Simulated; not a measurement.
# CuO (Tenorite) (Cc): a series of runs

Runs on CuO (Tenorite). Level: PBE. Tasks: relaxation of cell and atoms.

All numbers are computed with an electronic-structure code; they aren't measurements. Logs are shortened: lines on timing, memory, paths and dates and some standing lists are left out, and cuts for length are marked.

**1. Starting point**

It takes space group Cc (No. 9, monoclinic). The conventional cell has a = 4.689 Å, b = 3.427 Å, c = 5.132 Å, α = 90.00°, β = 99.65°, γ = 90.00°. Cu (site symmetry 1) has 4 O at 1.91 to 2.02 Å as nearest neighbours. O (site symmetry 1) is surrounded by 4 Cu at 1.91 to 2.02 Å.

**2. Relaxation of cell and atoms, PBE, target pressure 5 GPa, at which the enthalpy is minimised**

input.yaml reads:

```yaml
crystal:
  lattice:
    - [2.34465, -1.7134, 0.0]
    - [2.34465, 1.7134, 0.0]
    - [-0.8605543552, 0.0, 5.0594363927]
  atoms:
    - { symbol: Cu, position: [0.4968, 0.0032, 0.5] }
    - { symbol: Cu, position: [0.0032, 0.4968, 0.0] }
    - { symbol: O, position: [0.4056, 0.5714, 0.7537] }
    - { symbol: O, position: [0.5714, 0.4056, 0.2537] }
hamiltonian:
  xc: pbe
  pseudopotentials: { kind: paw }
kpoints:
  mp_grid: { grid: [10, 10, 5] }
scf:
  occupations: { method: fermi_dirac, width: 0.05 }
output:
  forces: true
  stress: true
  eigenvalues: true
relax:
  f_tol: 0.01
  max_steps: 40
  cell: { stress_tol: 0.05, p_target: 5.0 }
```

Potentials or basis: built-in PAW.

On the command line:

```bash
$ dft run input.yaml --threads 2 --pin off --max-ram 5632MiB --backend cpu --events-out ev --progress --plain --runs-dir out
```

The program printed:

```text
Warning: RAYON_NUM_THREADS=2 ignored (pool sized by the plan → 2); use --threads N
Engine: dft, x86_64-unknown-linux-gnu
Pseudopotentials: kind: paw
Pseudopotential: Cu, paw, valence charge 19, recommended cutoff 420 eV (normal), Cu.paw
Pseudopotential: O, paw, valence charge 6, recommended cutoff 420 eV (normal), O.paw
Functional definition: PBE
  parameter kappa = 0.804
  parameter beta = 0.06672455060314922
  exchange = pbe_x(kappa = kappa, mu = beta*pi^2/3)
  correlation = pbe_c(beta = beta)
Crystal: 4 atoms, lattice volume = 40.651 Å³
Basis set: ecut = 420 eV, 789 PW (Γ), exchange–correlation on 40×40×72 points (8 copies of the dense FFT grid, shifted against one another)
Bands: 30, of which v1, the nominal top of the filled ones, is band 25 counted from 1 (24 counted from 0)
Symmetry: 2 space group operations
Space group: Cc (ITA 9), of the structure as read, at distance tolerance 3.4e-5 Å
k-points: 141 of 500 (time reversal used)
Non-local potential: Cu, projectors of the file, l = 0: 3, l = 1: 2, l = 2: 3, l = 3: 1
Non-local potential: O, projectors of the file, l = 0: 2, l = 1: 2, l = 2: 1
PAW form: soft (Blöchl's): semilocal exchange-correlation on the pseudo side does not see the compensation charge
PAW one-centre angular grid: Cu, 590 points (default); XC on 64 Gauss nodes
PAW one-centre angular grid: O, 110 points (default); XC on 64 Gauss nodes
Initial density: superposition of atomic densities (neutral atoms: chi_scale 0, normalization atom), corrected by the library's trained network
Initial wavefunctions: pseudopotential atomic-orbital guess
Functional: x = pbe(κ = 0.804, μ = 0.2195149727645171), c = pbe(β = 0.06672455060314922)
SCF iter   1: F=—  HF=-14382.318327 eV  |F-HF|=—  |Δ(HF+E_count)|=         —  Δρ=4.82e-3  dr2=2.33e-3  ethr=1.77e-3  ⟨swp⟩=5.8  Hψ=14717  notcnv=0
preconditioner: auto → Kerker (q_TF=auto, 2.824 Å⁻¹)  [metal: Δε(μ)=0.018 eV  Ē_g=11.228 eV  σ=0.050 eV  W_gap=0.09  n_scr=20 (ndim 8)  ℏωp=34.0 eV  f_vac=0.000  D(μ)=2.34/eV (n_scr^D=26)]
SCF iter   2: F=—  HF=-14382.317999 eV  |F-HF|=—  |Δ(HF+E_count)|=   3.28e-4  Δρ=2.38e-3  dr2=7.08e-4  ethr=4.67e-6  ⟨swp⟩=2.0  Hψ=7716  notcnv=0
SCF iter   3: F=—  HF=-14382.317871 eV  |F-HF|=—  |Δ(HF+E_count)|=   1.28e-4  Δρ=3.75e-4  dr2=4.65e-5  ethr=1.42e-6  ⟨swp⟩=2.7  Hψ=5954  notcnv=0
SCF iter   4: F=—  HF=-14382.317863 eV  |F-HF|=—  |Δ(HF+E_count)|=   7.76e-6  Δρ=1.30e-4  dr2=6.08e-6  ethr=9.30e-8  ⟨swp⟩=2.0  Hψ=6641  notcnv=0
SCF iter   5: F=—  HF=-14382.317864 eV  |F-HF|=—  |Δ(HF+E_count)|=   9.15e-7  Δρ=4.55e-5  dr2=6.20e-7  ethr=1.22e-8  ⟨swp⟩=2.1  Hψ=6601  notcnv=0
SCF iter   6: F=—  HF=-14382.317864 eV  |F-HF|=—  |Δ(HF+E_count)|=   2.20e-7  Δρ=2.92e-5  dr2=2.25e-7  ethr=2.00e-10  ⟨swp⟩=5.1  Hψ=17962  notcnv=0
[... 253 lines left out ...]
basis re-selected at this cell: Δ(F+E_penalty+E_count) = -4.500e-5 eV, ΔP = +0.003 GPa vs the last step (what re-selecting the basis moved, of the pressure what is left beyond the Pulay correction that the steps carried, after the strain that the cell walked since its last selection, with what the two solves' SCF thresholds leave and, on support functions, any second-order correction that the steps lacked; it is no measure of the basis error at this ecutwfc). This SCF's stress stands 4.84e-2 GPa from its target on what of the cell is left free (relax.cell.stress_tol is 5.00e-2 GPa) and its largest allowed force component is 5.60e-4 eV/Å (relax.f_tol is 1.00e-2 eV/Å): within both
SCF converged after 6 iterations
Free energy (F): -14382.549470 eV
Harris-Foulkes:  -14382.549470 eV  (|F-HF|=1.09e-11)
Internal energy: -14382.528533 eV  (E = F + TS)
E sigma→0 (E₀):  -14382.539002 eV
Entropy (-TS):   -0.020936 eV (-5.234 meV/atom)
Fermi energy:    11.293025 eV
--- Per-component energies (eV) ---
  E_band       = -910.071193
  E_kinetic    = 942.814790
  E_local      = -10067.105809  (includes V_loc(G=0)·N_el)
  E_nonlocal   = 875.601795
  E_hartree    = 4359.865038
  E_xc         = -323.995704
  E_vxc        = -415.895346  (∫ρ·V_xc dr)
  E_paw        = -3636.822115  (= ΣΔE_a)
  E_vpaw       = -965.222649  (= ΣTr[D̂ρ^β])
  E_aug_tail   = 0.005578  (compensation charges beyond the density's cutoff)
  E_ewald      = -6532.892107
  E_smearing   = -0.020936  (= −TS)
  E_closure    = -0.000000  (closes the sum)
  Σ components = -14382.549470   (vs F -14382.549470, Δ=0.00e0)
--- Forces (eV/Å), atoms counted from 1 ---
  atom   1  Cu     0.00040276    -0.00056008     0.00006524
  atom   2  Cu     0.00040276     0.00056008     0.00006524
  atom   3  O     -0.00040277     0.00028250    -0.00006532
  atom   4  O     -0.00040277    -0.00028250    -0.00006532
  max |Σ_I F_I| component: 1.58e-7 eV/Å
--- Stress (GPa, compression-positive) ---
        4.954439       0.000000       0.010225
        0.000000       5.046454       0.000000
        0.010225       0.000000       4.988007
  P = ⅓ Tr σ = 4.9963 GPa (49.963 kbar)
--- Band table (eV; the first three rows and the last of 141) ---
  k-point 0: bands = ["-101.4909", "-101.4906", "-58.9855", "-58.9855", "-58.9480", "-58.9419", "-58.6513", "-58.6512", "-8.7299", "-7.3820", "2.9341", "5.7117", "5.7318", "7.4388", "7.7500", "7.7524", "7.8934", "8.2027", "8.6404", "8.8437", "8.8517", "8.8742", "8.9637", "9.3083", "11.9751", "11.9989", "12.7492", "17.4069", "18.6383", "24.7126"]
  k-point 1: bands = ["-101.4909", "-101.4906", "-58.9855", "-58.9855", "-58.9474", "-58.9425", "-58.6513", "-58.6512", "-8.6220", "-7.5382", "3.3281", "5.7289", "5.7455", "7.2382", "7.5610", "7.5614", "7.6371", "7.8916", "8.7979", "8.8827", "8.9550", "9.1521", "9.1618", "9.2154", "11.8060", "11.8276", "13.2637", "16.4924", "19.8860", "24.8327"]
  k-point 2: bands = ["-101.4908", "-101.4907", "-58.9855", "-58.9855", "-58.9459", "-58.9440", "-58.6513", "-58.6513", "-8.3230", "-7.9130", "4.3893", "5.7610", "5.7677", "5.8363", "7.3417", "7.3421", "7.7259", "7.8516", "8.8844", "8.9050", "8.9325", "9.0229", "9.6277", "9.6344", "11.4732", "11.4840", "14.2838", "15.3659", "21.8750", "23.9567"]
  k-point 140: bands = ["-101.4894", "-101.4894", "-58.9987", "-58.9978", "-58.9425", "-58.9425", "-58.6617", "-58.6612", "-7.3775", "-7.2373", "5.0115", "5.0528", "5.6158", "5.6562", "5.6958", "5.7654", "8.1921", "8.4531", "8.9110", "8.9119", "9.2418", "9.2446", "9.9091", "9.9114", "10.4321", "11.2592", "14.6057", "15.9308", "21.8049", "21.9134"]
--- Relaxed structure (17 steps of the walk, 17 accepted, 5 SCFs on fresh bases) ---
  F+E_penalty+E_count = -14382.54946963 eV   max|allowed force component| = 5.601e-4 eV/Å   (the final SCF, on the basis selected at the relaxed cell)
  cell:  # Å, volume = 43.2911 Å³
    - [2.056267957637546, -2.0425157207948645, 0.16062968891363666]
    - [2.056267957637546, 2.0425157207948645, 0.16062968891363666]
    - [-0.40809274414751306, 0.0, 5.121869105020403]
  atoms:
    - { symbol: Cu, position: [0.49421124949095696, -0.005736077106977995, 0.5018497099868915] }
    - { symbol: Cu, position: [-0.005736077106978101, 0.49421124949095685, 0.0018497099868912698] }
    - { symbol: O, position: [0.49383697424644235, 0.49468785336957943, 0.7518502900131085] }
    - { symbol: O, position: [0.49468785336957927, 0.4938369742464422, 0.2518502900131087] }
```

Run time: 2.2 min. Hardware: 2 threads of Intel Xeon Platinum 8559C (Emerald Rapids), shared host; peak memory 0.5 GiB.

Results:

```yaml
Free_energy: -14382.5495 eV
Relaxed_volume: 10.82 Å³/atom
Relaxed_cell: a = 2.903 Å, b = 2.903 Å, c = 5.138 Å, α = 90.06°, β = 90.06°, γ = 89.44°
Space_group_after_relaxing_to_0.05_Å: Cccm (No. 66)
Energy_change_on_relaxing_the_enthalpy_is_what_falls: -57.9 meV/atom
Ionic_steps: 22
Pressure_after_relaxing: 5.0 GPa
Band_gap_on_the_k_mesh: none (metal or under the smearing width)
```

The path:
| step | energy change (eV) | largest force (eV/Å) | volume (Å³) |
| --- | --- | --- | --- |
| 1 | 0.0000 | 0.7586 | 40.65 |
| 2 | -0.0441 | 0.5792 | 41.06 |
| 3 | -0.1006 | 0.1672 | 41.29 |
| 4 | -0.1375 | 0.0095 | 42.12 |
| 5 | -0.1421 | 0.0036 | 42.16 |
| 6 | -0.1474 | 0.0030 | 42.32 |
| 7 | -0.1466 | 0.0004 | 42.29 |
| 8 | -0.1708 | 0.0021 | 42.29 |
| 9 | -0.2029 | 0.0663 | 43.00 |
| 10 | -0.2053 | 0.0063 | 43.00 |
| 11 | -0.2053 | 0.0002 | 43.00 |
| 12 | -0.2152 | 0.0014 | 43.00 |
| 13 | -0.2243 | 0.0020 | 43.20 |
| 14 | -0.2260 | 0.0017 | 43.25 |
| 15 | -0.2257 | 0.0001 | 43.23 |
| 16 | -0.2284 | 0.0007 | 43.23 |
| 17 | -0.2302 | 0.0006 | 43.27 |
| 18 | -0.2306 | 0.0001 | 43.28 |
| 19 | -0.2312 | 0.0001 | 43.28 |
| 20 | -0.2315 | 0.0010 | 43.29 |
| 21 | -0.2316 | 0.0007 | 43.29 |
| 22 | -0.2316 | 0.0007 | 43.29 |

Final structure:
```yaml
crystal:
  lattice:
    - [2.05627, -2.04252, 0.16063]
    - [2.05627, 2.04252, 0.16063]
    - [-0.40809, 0.00000, 5.12187]
  atoms:
    - { symbol: Cu, position: [0.49421, 0.99426, 0.50185] }
    - { symbol: Cu, position: [0.99426, 0.49421, 0.00185] }
    - { symbol: O, position: [0.49384, 0.49469, 0.75185] }
    - { symbol: O, position: [0.49469, 0.49384, 0.25185] }
```

Levels at points of the mesh, in eV from the Fermi level:
```csv
k point,band 23,band 24,band 25,band 26,band 27,band 28
"(0.00, 0.00, 0.00)",-2.33,-1.98,0.68,0.71,1.46,6.11
"(0.00, -0.50, 0.00)",-1.59,-1.53,0.24,0.48,3.57,5.94
"(-0.50, -0.50, 0.00)",-1.59,-1.20,-1.19,1.17,2.05,7.12
```

Caveat: the plane-wave basis is chosen anew once the cell has moved, so the energies of steps on either side of that aren't comparable; the pressure holds a Pulay correction of +0.7 GPa for the finite cutoff; the run has no spin polarisation; semilocal functionals often make such compounds metallic where correlation or magnetic order opens a gap, which also shifts bond lengths. With open d or f shells a metallic result of PBE can be an artefact of self-interaction; +U or a hybrid may open a gap.

**3. Relaxation of cell and atoms, PBE, target pressure 10 GPa, at which the enthalpy is minimised**

input.yaml, as its differences from that of step 2:

```diff
@@ -24,2 +24,2 @@
   max_steps: 40
-  cell: { stress_tol: 0.05, p_target: 5.0 }
+  cell: { stress_tol: 0.05, p_target: 10.0 }
```

Potentials or basis: built-in PAW.

On the command line:

```bash
$ dft run input.yaml --threads 2 --pin off --max-ram 5632MiB --backend cpu --events-out ev --progress --plain --runs-dir out
```

The program printed:

```text
Warning: RAYON_NUM_THREADS=2 ignored (pool sized by the plan → 2); use --threads N
Engine: dft, x86_64-unknown-linux-gnu
Pseudopotentials: kind: paw
Pseudopotential: Cu, paw, valence charge 19, recommended cutoff 420 eV (normal), Cu.paw
Pseudopotential: O, paw, valence charge 6, recommended cutoff 420 eV (normal), O.paw
Functional definition: PBE
  parameter kappa = 0.804
  parameter beta = 0.06672455060314922
  exchange = pbe_x(kappa = kappa, mu = beta*pi^2/3)
  correlation = pbe_c(beta = beta)
Crystal: 4 atoms, lattice volume = 40.651 Å³
Basis set: ecut = 420 eV, 789 PW (Γ), exchange–correlation on 40×40×72 points (8 copies of the dense FFT grid, shifted against one another)
Bands: 30, of which v1, the nominal top of the filled ones, is band 25 counted from 1 (24 counted from 0)
Symmetry: 2 space group operations
Space group: Cc (ITA 9), of the structure as read, at distance tolerance 3.4e-5 Å
k-points: 141 of 500 (time reversal used)
Non-local potential: Cu, projectors of the file, l = 0: 3, l = 1: 2, l = 2: 3, l = 3: 1
Non-local potential: O, projectors of the file, l = 0: 2, l = 1: 2, l = 2: 1
PAW form: soft (Blöchl's): semilocal exchange-correlation on the pseudo side does not see the compensation charge
PAW one-centre angular grid: Cu, 590 points (default); XC on 64 Gauss nodes
PAW one-centre angular grid: O, 110 points (default); XC on 64 Gauss nodes
Initial density: superposition of atomic densities (neutral atoms: chi_scale 0, normalization atom), corrected by the library's trained network
Initial wavefunctions: pseudopotential atomic-orbital guess
Functional: x = pbe(κ = 0.804, μ = 0.2195149727645171), c = pbe(β = 0.06672455060314922)
SCF iter   1: F=—  HF=-14382.318327 eV  |F-HF|=—  |Δ(HF+E_count)|=         —  Δρ=4.82e-3  dr2=2.33e-3  ethr=1.77e-3  ⟨swp⟩=5.8  Hψ=14717  notcnv=0
preconditioner: auto → Kerker (q_TF=auto, 2.824 Å⁻¹)  [metal: Δε(μ)=0.018 eV  Ē_g=11.228 eV  σ=0.050 eV  W_gap=0.09  n_scr=20 (ndim 8)  ℏωp=34.0 eV  f_vac=0.000  D(μ)=2.34/eV (n_scr^D=26)]
SCF iter   2: F=—  HF=-14382.317999 eV  |F-HF|=—  |Δ(HF+E_count)|=   3.28e-4  Δρ=2.38e-3  dr2=7.08e-4  ethr=4.67e-6  ⟨swp⟩=2.0  Hψ=7716  notcnv=0
SCF iter   3: F=—  HF=-14382.317871 eV  |F-HF|=—  |Δ(HF+E_count)|=   1.28e-4  Δρ=3.75e-4  dr2=4.65e-5  ethr=1.42e-6  ⟨swp⟩=2.7  Hψ=5954  notcnv=0
SCF iter   4: F=—  HF=-14382.317863 eV  |F-HF|=—  |Δ(HF+E_count)|=   7.76e-6  Δρ=1.30e-4  dr2=6.08e-6  ethr=9.30e-8  ⟨swp⟩=2.0  Hψ=6641  notcnv=0
[... 439 lines left out ...]
Fermi energy:    11.914229 eV
--- Per-component energies (eV) ---
  E_band       = -885.361566
  E_kinetic    = 944.471885
  E_local      = -9933.540113  (includes V_loc(G=0)·N_el)
  E_nonlocal   = 875.494353
  E_hartree    = 4304.718139
  E_xc         = -324.661180
  E_vxc        = -416.819649  (∫ρ·V_xc dr)
  E_paw        = -3636.482638  (= ΣΔE_a)
  E_vpaw       = -964.410082  (= ΣTr[D̂ρ^β])
  E_aug_tail   = 0.005456  (compensation charges beyond the density's cutoff)
  E_ewald      = -6612.467255
  E_smearing   = -0.020255  (= −TS)
  E_closure    = 0.000000  (closes the sum)
  Σ components = -14382.481609   (vs F -14382.481609, Δ=0.00e0)
--- Forces (eV/Å), atoms counted from 1 ---
  atom   1  Cu    -0.00000926     0.00000280     0.00000109
  atom   2  Cu    -0.00000926    -0.00000280     0.00000109
  atom   3  O      0.00000925     0.00022816    -0.00000113
  atom   4  O      0.00000925    -0.00022816    -0.00000113
  max |Σ_I F_I| component: 7.71e-8 eV/Å
--- Stress (GPa, compression-positive) ---
        9.972986      -0.000000       0.020814
       -0.000000      10.043193      -0.000000
        0.020814      -0.000000      10.017919
  P = ⅓ Tr σ = 10.0114 GPa (100.114 kbar)
--- Band table (eV; the first three rows and the last of 141) ---
  k-point 0: bands = ["-100.9693", "-100.9688", "-58.4660", "-58.4659", "-58.4281", "-58.4211", "-58.1272", "-58.1272", "-8.3634", "-6.9769", "3.2715", "6.1316", "6.2029", "7.9068", "8.2927", "8.3080", "8.3642", "8.6729", "9.0471", "9.3326", "9.3767", "9.4239", "9.5048", "9.8495", "12.5415", "12.6487", "13.4601", "18.0315", "19.4004", "25.6846"]
  k-point 1: bands = ["-100.9692", "-100.9689", "-58.4659", "-58.4659", "-58.4275", "-58.4218", "-58.1272", "-58.1272", "-8.2529", "-7.1383", "3.6719", "6.1602", "6.2199", "7.6552", "7.9967", "8.0425", "8.1878", "8.4036", "9.2723", "9.4230", "9.4842", "9.6191", "9.7209", "9.8029", "12.3800", "12.4722", "13.9699", "17.1919", "20.5669", "25.7390"]
  k-point 2: bands = ["-100.9691", "-100.9690", "-58.4659", "-58.4659", "-58.4257", "-58.4235", "-58.1272", "-58.1272", "-7.9461", "-7.5246", "4.7488", "6.2038", "6.2191", "6.2567", "7.7759", "7.7870", "8.2536", "8.3725", "9.3833", "9.4450", "9.4648", "9.5301", "10.1898", "10.2096", "12.0653", "12.1098", "15.0010", "16.0905", "22.5214", "24.6551"]
  k-point 140: bands = ["-100.9674", "-100.9674", "-58.4816", "-58.4806", "-58.4220", "-58.4217", "-58.1397", "-58.1391", "-6.9112", "-6.7833", "5.3369", "5.4926", "5.9271", "6.0575", "6.1069", "6.2399", "8.6827", "8.9597", "9.4689", "9.4720", "9.7624", "9.7760", "10.4960", "10.4995", "11.0681", "11.9050", "15.2115", "16.5468", "22.4042", "22.9006"]
--- Relaxed structure (26 steps of the walk, 25 accepted, 11 SCFs on fresh bases) ---
  F+E_penalty+E_count = -14382.48160896 eV   max|allowed force component| = 2.282e-4 eV/Å   (the final SCF, on the basis selected at the relaxed cell)
  cell:  # Å, volume = 41.8763 Å³
    - [2.0609194270636273, -1.982631948845409, 0.09973671396998503]
    - [2.0609194270636273, 1.982631948845409, 0.09973671396998503]
    - [-0.541198741103295, 0.0, 5.098120122279809]
  atoms:
    - { symbol: Cu, position: [0.49425049173921, -0.005750105386180246, 0.5018499997028322] }
    - { symbol: Cu, position: [-0.0057501053861801505, 0.4942504917392101, 0.0018499997028320475] }
    - { symbol: O, position: [0.4762042743201498, 0.5122953393268205, 0.7518500002971676] }
    - { symbol: O, position: [0.5122953393268205, 0.47620427432014983, 0.251850000297168] }
```

Run time: 3.6 min. Hardware: 2 threads of Intel Xeon Platinum 8559C (Emerald Rapids), shared host; peak memory 0.49 GiB.

What came out:

* Free energy: -14382.4816 eV
* Relaxed volume: 10.47 Å³/atom
* Relaxed cell: a = 2.861 Å, b = 2.861 Å, c = 5.127 Å, α = 92.37°, β = 92.37°, γ = 87.71°
* Space group after relaxing (to 0.05 Å): C2/c (No. 15)
* Energy change on relaxing (the enthalpy is what falls): -40.9 meV/atom
* Ionic steps: 36
* Pressure after relaxing: 10.0 GPa
* Band gap on the k mesh: none (metal or under the smearing width)

Step by step:
| step | energy change (eV) | largest force (eV/Å) | volume (Å³) |
| --- | --- | --- | --- |
| 1 | 0.0000 | 0.7586 | 40.65 |
| 2 | -0.0054 | 0.5919 | 40.17 |
| 3 | -0.0228 | 0.0954 | 39.82 |
| 4 | -0.0496 | 0.0020 | 40.21 |
| 5 | -0.0615 | 0.0045 | 40.39 |
| 6 | -0.0709 | 0.0028 | 40.55 |
| 7 | -0.0713 | 0.0002 | 40.56 |
| 8 | -0.0739 | 0.0005 | 40.56 |
| 9 | -0.0878 | 0.0001 | 40.77 |
| 10 | -0.0950 | 0.0008 | 40.89 |
| 11 | -0.0960 | 0.0006 | 40.90 |
| 12 | -0.0986 | 0.0012 | 40.90 |
| 13 | -0.1095 | 0.0007 | 41.08 |
| 14 | -0.1134 | 0.0025 | 41.14 |
| 15 | -0.1150 | 0.0029 | 41.14 |
| 16 | -0.1313 | 0.0245 | 41.42 |
| 17 | -0.1263 | 0.0007 | 41.33 |
| 18 | -0.1276 | 0.0007 | 41.33 |
| 19 | -0.1330 | 0.0006 | 41.42 |
| 20 | -0.1361 | 0.0001 | 41.47 |
| 21 | -0.1370 | 0.0002 | 41.47 |
| 22 | -0.1433 | 0.0010 | 41.58 |
| 23 | -0.1439 | 0.0012 | 41.58 |
| 24 | -0.1494 | 0.0018 | 41.67 |
| 25 | -0.1493 | 0.0002 | 41.67 |
| 26 | -0.1499 | 0.0003 | 41.67 |
| 27 | -0.1527 | 0.0005 | 41.71 |
| 28 | -0.1542 | 0.0003 | 41.74 |
| 29 | -0.1547 | 0.0006 | 41.74 |
| 30 | -0.1584 | 0.0001 | 41.80 |
| 31 | -0.1589 | 0.0003 | 41.80 |
| 32 | -0.1613 | 0.0017 | 41.84 |
| 33 | -0.1615 | 0.0020 | 41.84 |
| 34 | -0.1643 | 0.0005 | 41.89 |
| 35 | -0.1636 | 0.0000 | 41.88 |
| 36 | -0.1637 | 0.0002 | 41.88 |

Final structure:
```
Cu O
1.0
     2.06092   -1.98263    0.09974
     2.06092    1.98263    0.09974
    -0.54120    0.00000    5.09812
Cu O
2 2
Direct
  0.49425 0.99425 0.50185
  0.99425 0.49425 0.00185
  0.47620 0.51230 0.75185
  0.51230 0.47620 0.25185
```

Caveat: the plane-wave basis is chosen anew once the cell has moved, so the energies of steps on either side of that aren't comparable; the pressure holds a Pulay correction of +0.7 GPa for the finite cutoff; the run has no spin polarisation; semilocal functionals often make such compounds metallic where correlation or magnetic order opens a gap, which also shifts bond lengths. With open d or f shells a metallic result of PBE can be an artefact of self-interaction; +U or a hybrid may open a gap.
